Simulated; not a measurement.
**YbSn₃ (AuCu3-type structure)**

**What was measured.** “Orientation mapping of YbSn3 single crystals based on Bragg-dip analysis using a delay-line superconducting sensor”, 2023, arxiv:2308.04812 quotes, for a bulk crystal of YbSn3: lattice constant a 4.68 Å.

Method: r²SCAN, scalar-relativistic; no spin polarisation; PAW, 500 eV, 8×8×8 k-mesh, Gaussian smearing of 0.05 eV; PAW files: the program's generated set soft_2.

```
CELL_PARAMETERS angstrom
4.68349 0.00000 0.00000
0.00000 4.68349 0.00000
0.00000 0.00000 4.68349
ATOMIC_POSITIONS crystal
Yb 0.00000 0.00000 0.00000
Sn 0.00000 0.50000 0.50000
Sn 0.50000 0.50000 0.00000
Sn 0.50000 0.00000 0.50000
```

The compound is reported in the structure type of the start.

The cell above was scaled in volume, its shape and atoms being fixed by the lattice's symmetry. Energies are counted from the cell above.

The cell is relaxed to zero pressure at this level.

```csv
V (Å³/atom),ΔE (meV/atom),P (GPa)
24.66,?,?
25.17,1.8,1.2
25.68,0.0,0.0
26.20,1.7,-1.0
26.71,6.6,-2.0
27.48,19.1,-3.2
```

(1) Fill in the withheld row.

(2) What do the points give for the equilibrium volume, the bulk modulus and its pressure derivative (third-order Birch–Murnaghan)?

Answers:

(1) ΔE (meV/atom): 7.7, P (GPa): 2.5.

(2) V0 = 25.68 Å³/atom, B0 = 55 GPa, B0′ = 4.6.

B0·V0 = 55.4 GPa × 25.68 Å³ = 8.88 eV/atom sets the scale: near the minimum ΔE ≈ ½ B0 V0 x², with x = V/V0 − 1, and a pressure of 0.6 GPa squeezes the volume by about 1 %. At the ends of the curve: x = −4.0 % predicts 7.1 meV/atom and the run gives 7.7; x = +7.0 % predicts 21.7 meV/atom and the run gives 19.1. Compression costs more and expansion less than the parabola says, since the crystal stiffens as it shrinks; B0′ measures that.

**Against experiment.** Against the measured lattice constant a of YbSn3, 4.68 Å (quoted in “Orientation mapping of YbSn3 single crystals based on Bragg-dip analysis using a delay-line superconducting sensor”, 2023, arxiv:2308.04812), the calculated 4.683 Å is off by +0.1 %. The calculation is for a static lattice, without zero-point motion or thermal expansion.

Without a U the 4f levels of Yb lie too near the Fermi level, so their share of the states there, and what hangs on it, is overstated. Scalar-relativistic only: spin–orbit splittings of the heavy atoms' levels are missing. Spin polarisation wasn't allowed in this run, so with an open shell this may not be the ground state. The run is a metal.

Cost: 6 of the runs behind this (r2SCAN single point; inputs of 4 atoms) needed 8.2 to 32 s of wall time each (median 9.6 s), on 4 threads of Arm Neoverse V1. Launch command: `dft run input.yaml --threads 4 --pin off --max-ram 7168MiB --backend cpu --events-out ev --progress --plain --runs-dir out`. The hosts were shared, and the program was a development build.
